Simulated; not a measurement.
**LaSb: a single-point run**

Aim: a sound single-point run of LaSb. The structure is shown as the input types it.

Method: density functional or hybrid calculation with the settings of its input, plane waves (as first typed).

## Step 1: The starting structure

Symmetry: Fm-3m, No. 225, cubic system. The conventional cell has a = 6.563 Å, b = 6.563 Å, c = 6.563 Å, α = 90.00°, β = 90.00°, γ = 90.00°. La (site symmetry m-3m) is surrounded by 6 Sb at 3.28 Å. Sb (site symmetry m-3m) has 6 La at 3.28 Å as nearest neighbours.

As a file:

```
CELL_PARAMETERS angstrom
0.00000 3.28138 3.28138
3.28138 0.00000 3.28138
3.28138 3.28138 0.00000
ATOMIC_POSITIONS crystal
La 0.00000 0.00000 0.00000
Sb 0.50000 0.50000 0.50000
```

## Step 2: Running it

Contents of input.yaml:

```yaml
crystal:
  lattice:
    - [0.0, 3.2813849985, 3.2813849985]
    - [3.2813849985, 0.0, 3.2813849985]
    - [3.2813849985, 3.2813849985, 0.0]
  atoms:
    - { symbol: La, position: [0.0, 0.0, 0.0] }
    - { symbol: Sb, position: [0.5, 0.5, 0.5] }
kpoints:
  mp_grid: { grid: [4, 4, 4] }
hamiltonian:
  xc: r2scan
scf:
  occupations: { method: fermi_dirac, width: 0.02 }
  n_extra_bands: 4
  max_iter: 83
output:
  forces: true
  stress: true
  eigenvalues: true
basis:
  ecutrho_ratio: 1
```

Launch:

```console
> dft run input.yaml --threads 4 --pin off --max-ram 3686MiB --backend cpu --events-out ev --progress --plain --runs-dir out
```

**Question.** How will this run end, and is anything wrong with its input?

The run converged and reported no error, with warnings (cutoff below recommended). Its log warns: «basis.ecutrho_ratio = 1 (ecutrho = 500 eV) is below the records' recommended 2000 eV»

In the input, basis.ecutrho_ratio is 1. The grid or cutoff for the density and potential is too coarse for the wavefunction basis: a density holds Fourier components up to twice the waves' wavevector.

The test: delete basis.ecutrho_ratio (the default then holds).

Run times: two timed runs behind this (inputs of 2 atoms) took 1.8 s of wall time each, on 4 threads of Arm Neoverse N1. Of these: r2SCAN single point, 1.8 s. The hosts were shared, so the times are rough. The program was a development build.
